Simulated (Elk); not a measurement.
Au: single point with PBE

Slab: Au, a slab with vacuum.

```
Au
1.0
     2.89277    0.00000    0.00000
    -1.44639    2.50522    0.00000
     0.00000    0.00000   24.44776
Au
5
Cartesian
  1.4464 0.8351 7.5000
  0.0000 1.6701 9.8619
  0.0000 0.0000 12.2239
  1.4464 0.8351 14.5858
  0.0000 1.6701 16.9478
```

The cell isn't the ideal one: the (1 1 1) slab of Au, cut from the database cell, not relaxed.

- Program: Elk 11.2.3 (patched build)
- Task: single point
- Functional: PBE
- Potentials or basis: APW+lo
- rgkmax: 8
- k mesh: 8 × 8 × 1
- Occupations: fermi-dirac, width 0.05 eV
- Spin: no spin polarisation
- tasks: [0, 33, 43, 53]
- Muffin-tin radii: Au 2.56 bohr
- gmaxvr: 14
- lmaxapw: 9
- lmaxo: 8
- nrmtscf: 1.5
- nempty: 8
- epspot: 1e-06
- epsengy: 1e-05
- maxscl: 120
- tforce: yes
- tshift: no

```yaml
Largest_force: 0.399 eV/Å
Band_gap_on_the_k_mesh: none (metal or under the smearing width)
Work_function: 5.23 eV
Density_of_states_at_the_Fermi_level: 1.18 states/eV per cell
```

Forces in eV/Å, atoms in the order of the input:
```
Au   0.000  0.000 -0.399
Au   0.000  0.000  0.191
Au   0.000  0.000  0.000
Au   0.000  0.000 -0.191
Au   0.000  0.000  0.399
```

Levels at points of the mesh, in eV from the Fermi level:
```csv
k point,band 74,band 75,band 76,band 77,band 78,band 79,band 80,band 81,band 82,band 83
"(0.00, 0.00, 0.00)",-2.76,-2.76,-2.34,-2.34,-2.05,-2.05,-1.05,-0.08,4.27,4.96
"(0.50, 0.00, 0.00)",-1.68,-1.66,-0.33,0.60,1.03,1.21,1.26,3.30,3.74,4.15
```

Wall time 64 s on 8 threads of Arm Neoverse V1 (shared host), peak memory 0.56 GiB.

Caveat: levels beside a vacuum are less certain in this program; with lmaxo under 10 this program's forces and energies of distorted or low-symmetry cells aren't converged; forces at this basis size can be off by some per cent; some core charge leaks from the spheres. Spin-orbit coupling is left out, which matters for the levels of Au.
